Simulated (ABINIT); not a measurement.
# SnS (Fm-3m) in ABINIT: a series of runs

One crystal, SnS, is run at these levels: LDA, PBEsol; tasks: equation of state.

All numbers are computed with ABINIT 10.8.3 (patched build); they aren't measurements. Logs are shortened: lines on timing, memory, paths and dates and some standing lists are left out, and cuts for length are marked. The log counts tension as positive stress, the text compression.

### Step 1. The crystal as given

Symmetry: Fm-3m, No. 225, cubic system. The conventional cell has a = 5.800 Å, b = 5.800 Å, c = 5.800 Å, α = 90.00°, β = 90.00°, γ = 90.00°. Sn (site symmetry m-3m) has 6 S at 2.90 Å as nearest neighbours. S (site symmetry m-3m) is surrounded by 6 Sn at 2.90 Å.

Measurements of this composition are mostly on another form, of space group No. 62.

### Step 2. Equation of state, LDA

The input, run.abi:

```
# Datasets: one volume each
ndtset 7
getwfk -1
scalecart1 3*0.9795861087
scalecart2 3*0.9864848297
scalecart3 3*0.9932883884
scalecart4 3*1.0000000000
scalecart5 3*1.0066227096
scalecart6 3*1.0131594038
scalecart7 3*1.0196128224

# Pseudopotentials
pp_dirpath "./"
pseudos "Sn.LDA_PW-JTH.xml, S.LDA_PW-JTH.xml"

# Structure
acell 3*1.0 Angstrom
rprim
     0.0000000000     2.9000000000     2.9000000000
     2.9000000000     0.0000000000     2.9000000000
     2.9000000000     2.9000000000     0.0000000000
ntypat 2
znucl 50 16
natom 2
typat 1 2
xred
     0.5000000000     0.5000000000     0.5000000000
     0.0000000000     0.0000000000     0.0000000000

# Plane-wave basis
ecut 22.0
pawecutdg 44.0

# k points
kptopt 1
ngkpt 8 8 8
nshiftk 1
shiftk 0.0 0.0 0.0

# Exchange and correlation
ixc 7

# Bands and occupations
nband 14
occopt 3
tsmear 0.00183747

# SCF cycle
nstep 100
tolvrs 1.0e-9

# Output
iomode 3
prtwf 1
prtden 0
prteig 0
prtebands 0
```

Potentials or basis: JTH PAW LDA v2.0.

The run is started by

```sh
$ abinit run.abi > log 2>&1
```

run.abo:

```text
.Version 10.8.3 of ABINIT
 DATASET    1 : space group Fm -3 m (#225); Bravais cF (face-center cubic)
================================================================================
 Values of the parameters that define the memory need for DATASET  1.
     intxc =       0    ionmov =       0      iscf =      17    lmnmax =      18
     lnmax =       6     mgfft =      36  mpssoang =       3    mqgrid =    3001
     natom =       2  nloc_mem =       2    nspden =       1   nspinor =       1
    nsppol =       1      nsym =      48    n1xccc =       1    ntypat =       2
    occopt =       3   xclevel =       1
       mpw =        1540          nfft =       46656          nkpt =          29
 PAW method is used; the additional fine FFT grid is defined by:
   mgfftf=        48    nfftf =    110592
================================================================================
================================================================================
[... 71 lines left out ...]
 DATASET    7 : space group Fm -3 m (#225); Bravais cF (face-center cubic)
================================================================================
 Values of the parameters that define the memory need for DATASET  7.
     intxc =       0    ionmov =       0      iscf =      17    lmnmax =      18
     lnmax =       6     mgfft =      36  mpssoang =       3    mqgrid =    3001
     natom =       2  nloc_mem =       2    nspden =       1   nspinor =       1
    nsppol =       1      nsym =      48    n1xccc =       1    ntypat =       2
    occopt =       3   xclevel =       1
       mpw =        1747          nfft =       46656          nkpt =          29
 PAW method is used; the additional fine FFT grid is defined by:
   mgfftf=        48    nfftf =    110592
================================================================================
================================================================================

--------------------------------------------------------------------------------
------------- Echo of variables that govern the present computation ------------
--------------------------------------------------------------------------------
 -outvars: echo values of preprocessed input variables --------
            acell      1.8897261259E+00  1.8897261259E+00  1.8897261259E+00 Bohr
              amu      1.18710000E+02  3.20660000E+01
             ecut      2.20000000E+01 Hartree
           getwfk          -1
              ixc           7
           jdtset        1    2    3    4    5    6    7
         kptrlatt        8    0    0      0    8    0      0    0    8
          kptrlen1     6.07357597E+01
          kptrlen2     6.11634904E+01
          kptrlen3     6.15853209E+01
          kptrlen4     6.20014505E+01
          kptrlen5     6.24120681E+01
          kptrlen6     6.28173527E+01
          kptrlen7     6.32174740E+01
            natom           2
            nband          14
           ndtset           7
            ngfft          36      36      36
          ngfftdg          48      48      48
             nkpt          29
            nstep         100
             nsym          48
           ntypat           2
           occopt           3
        pawecutdg      4.40000000E+01 Hartree
           prtden           0
        prtebands           0
           prteig           0
            rprim1     0.0000000000E+00  2.8407997152E+00  2.8407997152E+00
                       2.8407997152E+00  0.0000000000E+00  2.8407997152E+00
                       2.8407997152E+00  2.8407997152E+00  0.0000000000E+00
            rprim2     0.0000000000E+00  2.8608060061E+00  2.8608060061E+00
                       2.8608060061E+00  0.0000000000E+00  2.8608060061E+00
                       2.8608060061E+00  2.8608060061E+00  0.0000000000E+00
            rprim3     0.0000000000E+00  2.8805363264E+00  2.8805363264E+00
                       2.8805363264E+00  0.0000000000E+00  2.8805363264E+00
                       2.8805363264E+00  2.8805363264E+00  0.0000000000E+00
            rprim4     0.0000000000E+00  2.9000000000E+00  2.9000000000E+00
                       2.9000000000E+00  0.0000000000E+00  2.9000000000E+00
                       2.9000000000E+00  2.9000000000E+00  0.0000000000E+00
            rprim5     0.0000000000E+00  2.9192058578E+00  2.9192058578E+00
                       2.9192058578E+00  0.0000000000E+00  2.9192058578E+00
                       2.9192058578E+00  2.9192058578E+00  0.0000000000E+00
            rprim6     0.0000000000E+00  2.9381622710E+00  2.9381622710E+00
                       2.9381622710E+00  0.0000000000E+00  2.9381622710E+00
                       2.9381622710E+00  2.9381622710E+00  0.0000000000E+00
            rprim7     0.0000000000E+00  2.9568771850E+00  2.9568771850E+00
                       2.9568771850E+00  0.0000000000E+00  2.9568771850E+00
                       2.9568771850E+00  2.9568771850E+00  0.0000000000E+00
          spgroup         225
           tolvrs      1.00000000E-09
           tsmear      1.83747000E-03 Hartree
            typat      1  2
           useylm           1
           xangst1     2.8407997152E+00  2.8407997152E+00  2.8407997152E+00
                       0.0000000000E+00  0.0000000000E+00  0.0000000000E+00
           xangst2     2.8608060061E+00  2.8608060061E+00  2.8608060061E+00
                       0.0000000000E+00  0.0000000000E+00  0.0000000000E+00
           xangst3     2.8805363264E+00  2.8805363264E+00  2.8805363264E+00
                       0.0000000000E+00  0.0000000000E+00  0.0000000000E+00
           xangst4     2.9000000000E+00  2.9000000000E+00  2.9000000000E+00
                       0.0000000000E+00  0.0000000000E+00  0.0000000000E+00
           xangst5     2.9192058578E+00  2.9192058578E+00  2.9192058578E+00
                       0.0000000000E+00  0.0000000000E+00  0.0000000000E+00
           xangst6     2.9381622710E+00  2.9381622710E+00  2.9381622710E+00
                       0.0000000000E+00  0.0000000000E+00  0.0000000000E+00
           xangst7     2.9568771850E+00  2.9568771850E+00  2.9568771850E+00
                       0.0000000000E+00  0.0000000000E+00  0.0000000000E+00
            xcart1     5.3683334403E+00  5.3683334403E+00  5.3683334403E+00
                       0.0000000000E+00  0.0000000000E+00  0.0000000000E+00
            xcart2     5.4061398509E+00  5.4061398509E+00  5.4061398509E+00
                       0.0000000000E+00  0.0000000000E+00  0.0000000000E+00
            xcart3     5.4434247525E+00  5.4434247525E+00  5.4434247525E+00
                       0.0000000000E+00  0.0000000000E+00  0.0000000000E+00
            xcart4     5.4802057651E+00  5.4802057651E+00  5.4802057651E+00
                       0.0000000000E+00  0.0000000000E+00  0.0000000000E+00
            xcart5     5.5164995765E+00  5.5164995765E+00  5.5164995765E+00
                       0.0000000000E+00  0.0000000000E+00  0.0000000000E+00
            xcart6     5.5523220057E+00  5.5523220057E+00  5.5523220057E+00
                       0.0000000000E+00  0.0000000000E+00  0.0000000000E+00
            xcart7     5.5876880675E+00  5.5876880675E+00  5.5876880675E+00
                       0.0000000000E+00  0.0000000000E+00  0.0000000000E+00
             xred      5.0000000000E-01  5.0000000000E-01  5.0000000000E-01
                       0.0000000000E+00  0.0000000000E+00  0.0000000000E+00
            znucl       50.00000   16.00000

================================================================================

 chkinp: Checking input parameters for consistency, jdtset=   1.

 chkinp: Checking input parameters for consistency, jdtset=   2.
[... 35 lines left out ...]
 getcut: wavevector=  0.0000  0.0000  0.0000  ngfft=  36  36  36
         ecut(hartree)=     22.000   => boxcut(ratio)=   2.24580

 getcut : COMMENT -
  Note that boxcut > 2.2 ; recall that boxcut=Gcut(box)/Gcut(sphere) = 2
  is sufficient for exact treatment of convolution.
  Such a large boxcut is a waste : you could raise ecut
  e.g. ecut=   27.739958 Hartrees makes boxcut=2

 Fine grid specifications (used for densities):

 getcut: wavevector=  0.0000  0.0000  0.0000  ngfft=  48  48  48
         ecut(hartree)=     44.000   => boxcut(ratio)=   2.11736

--- Pseudopotential description ------------------------------------------------
- pspini: atom type   1  psp file is ./Sn.LDA_PW-JTH.xml
 Pseudopotential format is: paw10
 basis_size (lnmax)=  6 (lmn_size= 18), orbitals=   0   0   1   1   2   2
 Spheres core radius: rc_sph= 2.51086398
 Shapefunction is BESSEL type: shapef(r,l)=aa(1,l)*jl(q(1,l)*r)+aa(2,l)*jl(q(2,l)*r)
 Radius for shape functions =  1.40702157
 Compensation charge density is not taken into account in XC energy/potential

- pspini: atom type   2  psp file is ./S.LDA_PW-JTH.xml
 Pseudopotential format is: paw10
 basis_size (lnmax)=  4 (lmn_size=  8), orbitals=   0   0   1   1
 Spheres core radius: rc_sph= 1.90380259
 Shapefunction is SIN type: shapef(r)=[sin(pi*r/rshp)/(pi*r/rshp)]**2
 Radius for shape functions =  1.40128485
 Compensation charge density is not taken into account in XC energy/potential

   5.49854936E+02                                ecore*ucvol(ha*bohr**3)
--------------------------------------------------------------------------------

================================================================================

--- !BeginCycle
iteration_state: {dtset: 1, }
solver: {iscf: 17, nstep: 100, nline: 4, wfoptalg: 10, }
tolerances: {tolvrs: 1.00E-09, }
...
[... 166 lines left out ...]
 getcut: wavevector=  0.0000  0.0000  0.0000  ngfft=  36  36  36
         ecut(hartree)=     22.000   => boxcut(ratio)=   2.23010

 getcut : COMMENT -
  Note that boxcut > 2.2 ; recall that boxcut=Gcut(box)/Gcut(sphere) = 2
  is sufficient for exact treatment of convolution.
  Such a large boxcut is a waste : you could raise ecut
  e.g. ecut=   27.353330 Hartrees makes boxcut=2

 Fine grid specifications (used for densities):

 getcut: wavevector=  0.0000  0.0000  0.0000  ngfft=  48  48  48
         ecut(hartree)=     44.000   => boxcut(ratio)=   2.10256
--------------------------------------------------------------------------------
[... 175 lines left out ...]
 getcut: wavevector=  0.0000  0.0000  0.0000  ngfft=  36  36  36
         ecut(hartree)=     22.000   => boxcut(ratio)=   2.21482

 getcut : COMMENT -
  Note that boxcut > 2.2 ; recall that boxcut=Gcut(box)/Gcut(sphere) = 2
  is sufficient for exact treatment of convolution.
  Such a large boxcut is a waste : you could raise ecut
  e.g. ecut=   26.979899 Hartrees makes boxcut=2

 Fine grid specifications (used for densities):

 getcut: wavevector=  0.0000  0.0000  0.0000  ngfft=  48  48  48
         ecut(hartree)=     44.000   => boxcut(ratio)=   2.08815
--------------------------------------------------------------------------------
[... 880 lines left out ...]
-Cartesian components of stress tensor (GPa)         [Pressure= -5.9988E+00 GPa]
- sigma(1 1)=  5.99882131E+00  sigma(3 2)=  0.00000000E+00
- sigma(2 2)=  5.99882131E+00  sigma(3 1)=  0.00000000E+00
- sigma(3 3)=  5.99882131E+00  sigma(2 1)=  0.00000000E+00

== END DATASET(S) ==============================================================
================================================================================

 -outvars: echo values of variables after computation  --------
            acell      1.8897261259E+00  1.8897261259E+00  1.8897261259E+00 Bohr
           etotal1    -8.0269143351E+01
           etotal2    -8.0269059612E+01
           etotal3    -8.0268692942E+01
           etotal4    -8.0268071003E+01
           etotal5    -8.0267216934E+01
           etotal6    -8.0266154565E+01
           etotal7    -8.0264902815E+01
            fcart1    -0.0000000000E+00 -0.0000000000E+00 -0.0000000000E+00
                      -0.0000000000E+00 -0.0000000000E+00 -0.0000000000E+00
            fcart2    -0.0000000000E+00 -0.0000000000E+00 -0.0000000000E+00
                      -0.0000000000E+00 -0.0000000000E+00 -0.0000000000E+00
            fcart3    -0.0000000000E+00 -0.0000000000E+00 -0.0000000000E+00
                      -0.0000000000E+00 -0.0000000000E+00 -0.0000000000E+00
            fcart4    -0.0000000000E+00 -0.0000000000E+00 -0.0000000000E+00
                      -0.0000000000E+00 -0.0000000000E+00 -0.0000000000E+00
            fcart5    -0.0000000000E+00 -0.0000000000E+00 -0.0000000000E+00
                      -0.0000000000E+00 -0.0000000000E+00 -0.0000000000E+00
[... 38 lines left out ...]
                       0.0000000000E+00  0.0000000000E+00  0.0000000000E+00
           xangst1     2.8407997152E+00  2.8407997152E+00  2.8407997152E+00
                       0.0000000000E+00  0.0000000000E+00  0.0000000000E+00
           xangst2     2.8608060061E+00  2.8608060061E+00  2.8608060061E+00
                       0.0000000000E+00  0.0000000000E+00  0.0000000000E+00
           xangst3     2.8805363264E+00  2.8805363264E+00  2.8805363264E+00
                       0.0000000000E+00  0.0000000000E+00  0.0000000000E+00
           xangst4     2.9000000000E+00  2.9000000000E+00  2.9000000000E+00
                       0.0000000000E+00  0.0000000000E+00  0.0000000000E+00
           xangst5     2.9192058578E+00  2.9192058578E+00  2.9192058578E+00
                       0.0000000000E+00  0.0000000000E+00  0.0000000000E+00
           xangst6     2.9381622710E+00  2.9381622710E+00  2.9381622710E+00
                       0.0000000000E+00  0.0000000000E+00  0.0000000000E+00
           xangst7     2.9568771850E+00  2.9568771850E+00  2.9568771850E+00
                       0.0000000000E+00  0.0000000000E+00  0.0000000000E+00
             xred      5.0000000000E-01  5.0000000000E-01  5.0000000000E-01
                       0.0000000000E+00  0.0000000000E+00  0.0000000000E+00
 Calculation completed.
```

Wall time 2.1 min (1 thread of Arm Neoverse V2, shared host); peak memory 0.14 GiB.

Results:

```yaml
Equilibrium_volume: 23.03 Å³/atom
Bulk_modulus: 65 GPa
Pressure_derivative_of_the_bulk_modulus: 3.8
```

Energy against volume, from the lowest point:
```csv
volume (Å³/atom),energy (meV/atom)
22.926,0.00
23.413,1.14
23.901,6.13
24.389,14.59
24.877,26.21
25.365,40.66
25.852,57.70
```

Caveat: pressures at fixed basis lie under the slope of the energies.

### Step 3. Equation of state, PBEsol

run.abi: that of step 2 with these lines changed.

```diff
@@ -13,3 +13,3 @@
 pp_dirpath "./"
-pseudos "Sn.LDA_PW-JTH.xml, S.LDA_PW-JTH.xml"
+pseudos "Sn.GGA_PBE-JTH.xml, S.GGA_PBE-JTH.xml"
 
@@ -32,2 +32,3 @@
 pawecutdg 44.0
+pawxcdev 0
 
@@ -40,3 +41,3 @@
 # Exchange and correlation
-ixc 7
+ixc -116133
```

Potentials or basis: JTH PAW PBE v2.0.

The run is started by

```sh
$ abinit run.abi > log 2>&1
```

Wall time 2.5 min (1 thread of Arm Neoverse V2, shared host); peak memory 0.16 GiB.

The run converged. Its results:

```yaml
Equilibrium_volume: 23.66 Å³/atom
Bulk_modulus: 61 GPa
Pressure_derivative_of_the_bulk_modulus: 3.8
```

Energy against volume, from the lowest point:
```
volume (Å³/atom)  energy (meV/atom)
          22.926               4.01
          23.413               0.00
          23.901               0.00
          24.389               3.63
          24.877              10.55
          25.365              20.45
          25.852              33.07
```

Caveat: pressures at fixed basis lie under the slope of the energies; the PAW data sets were made with another functional, which shifts forces and pressure a little.
